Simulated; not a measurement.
The system is YbSe.

```xyz
2
Lattice="0.0000 2.9335 2.9335 2.9335 0.0000 2.9335 2.9335 2.9335 0.0000" Properties=species:S:1:pos:R:3 pbc="T T T"
Yb    0.0000    0.0000    0.0000
Se    2.9335    2.9335    2.9335
```

Base run:

* Program: an electronic-structure code
* Functional: PBEsol
* Potentials or basis: all-electron LAPW, non-relativistic
* Cutoff: 220 eV (chosen from the basis error)
* Basis error allowed: 0.001 eV/atom
* k mesh: 8 × 8 × 8
* Occupations: fermi-dirac, width 0.05 eV
* Spin: collinear spin, ferromagnetic start
* Starting moments: [1.0, 0.0] μB

Its results: pressure 4.6 GPa; net moment 0.00 μB per cell.

Q: The run is repeated on the same cell with these changes: potentials or basis from all-electron LAPW, non-relativistic to all-electron LAPW, scalar-relativistic. What comes out?

A: Pressure -3.5 GPa; net moment 0.00 μB per cell.

Caveats: an open f shell can end in a state above the lowest; the starting moments weren't kept; relativity is left out, which matters for the heavier elements (some runs).

The runs don't all hold the same shells in valence.

Timing: of two timed runs behind this (PBEsol band structure; inputs of 2 atoms), the shorter took 13 s of wall time and the longer 26 s, on 2 threads of AMD EPYC 9R45 (Zen 5) or Intel Xeon Platinum 8259CL (Skylake/Cascade Lake). The hosts were shared, so the times are rough. The program was a development build.
